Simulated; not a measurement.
Elastic constants of NbB2 (P6/mmm), step by step

```
Nb B
1.0
     3.09561    0.00000    0.00000
    -1.54780    2.68087    0.00000
     0.00000    0.00000    3.28957
Nb B
1 2
Cartesian
  0.0000 0.0000 0.0000
  0.0000 1.7872 1.6448
  1.5478 0.8936 1.6448
```

Unless marked otherwise, the numbers come from PBEsol, all-electron LAPW, scalar-relativistic. k mesh 14×14×12, strains of ±0.005, Fermi-Dirac smearing of 0.080 eV, basis error target 0.5 meV/atom. The cell was relaxed by PAW under this functional.

The cell is hexagonal and carries a residual pressure of -0.05 GPa at this level. Each strain component that symmetry leaves independent is applied at ±0.005, the ions relax wherever a strain frees them, and the stress (tension positive, GPa) is read. Shears are engineering strains, γ = 2ε.

| strain | size | σxx | σyy | σzz | σyz | σxz | σxy |
| --- | --- | --- | --- | --- | --- | --- | --- |
| xx | -0.005 | -3.1178 | -0.5399 | -0.9487 | 0.0000 | 0.0000 | 0.0000 |
| xx | +0.005 | 3.1264 | 0.6251 | 0.9750 | 0.0000 | 0.0000 | 0.0000 |
| zz | -0.005 | -0.9230 | -0.9230 | -2.3535 | 0.0000 | 0.0000 | 0.0000 |
| zz | +0.005 | 1.0002 | 1.0002 | 2.3392 | 0.0000 | 0.0000 | 0.0000 |
| yz | -0.005 | 0.0508 | 0.0379 | 0.0173 | -1.1874 | 0.0000 | 0.0000 |
| yz | +0.005 | 0.0508 | 0.0379 | 0.0173 | 1.1874 | 0.0000 | 0.0000 |

A central difference gives one constant, for example C11 ≈ (3.1264 − (-3.1178))/(0.01) = 624.4 GPa; the program then imposes the crystal's symmetry on the whole matrix.

Task: What are the independent elastic constants?

Result: C11 = 624.4, C12 = 116.5, C13 = 192.3, C33 = 469.3, C44 = 237.5 GPa.

Task: Is the crystal stable against homogeneous strain?

Result: The least eigenvalue of the 6×6 matrix is 237.5 GPa, so yes.

Task: What moduli does a random aggregate of grains have?

Result: Voigt and Reuss bounds: B from 300.7 to 302.3 and G from 218.1 to 226.9 GPa; their means are B = 301.5 and G = 222.5 GPa. Then E = 9BG/(3B + G) = 535.7 GPa, ν = (3B − 2G)/(6B + 2G) = 0.204 and B/G = 1.36, on the brittle side of Pugh's 1.75 (a rule of thumb).

Task: With the density of 6.966 g/cm³, how fast does sound travel, and what Debye temperature follows?

Result: 

```csv
direction,slow (m/s),middle (m/s),fast (m/s)
x,5839,6038,9468
y,5839,6038,9468
z,5839,5839,8208
```

The mean of v⁻³ over directions and branches gives v_m = 6224 m/s and θ_D = (ħ/k_B) v_m (6π²n)^(1/3) = 887 K, n being atoms per volume. Young's modulus spans 369 to 578 GPa over directions, and the universal anisotropy index is 0.21.

Task: How far do the constants move if PAW replaces LAPW in the same cell?

Result: 

```csv
constant,LAPW (GPa),PAW (GPa),difference
C11,624.4,624.2,-0.2
C12,116.5,116.7,0.2
C13,192.3,192.4,0.1
C33,469.3,469.2,-0.1
C44,237.5,237.3,-0.2
```

Task: How do the constants change if the ions are clamped to the homogeneous strain?

Result: None moves by more than 0.3 GPa.

Known limits: responses of metals move with mesh and smearing; elastic stability says nothing of phonons or of other phases; the frozen-core PAW files of the compared runs were fitted under PBE, their cores solved anew for this functional.

Cost: 3 timed runs behind this (PBEsol elastic-constant; inputs of 3 atoms) needed 74 s to 7.9 min of wall time each, on 2 threads of Arm Neoverse V2. Launch command: `dft run input.yaml --threads 2 --pin off --max-ram 5120MiB --backend cpu --events-out ev --progress --plain --runs-dir out`. The hosts were shared with other jobs. The program was a development build.
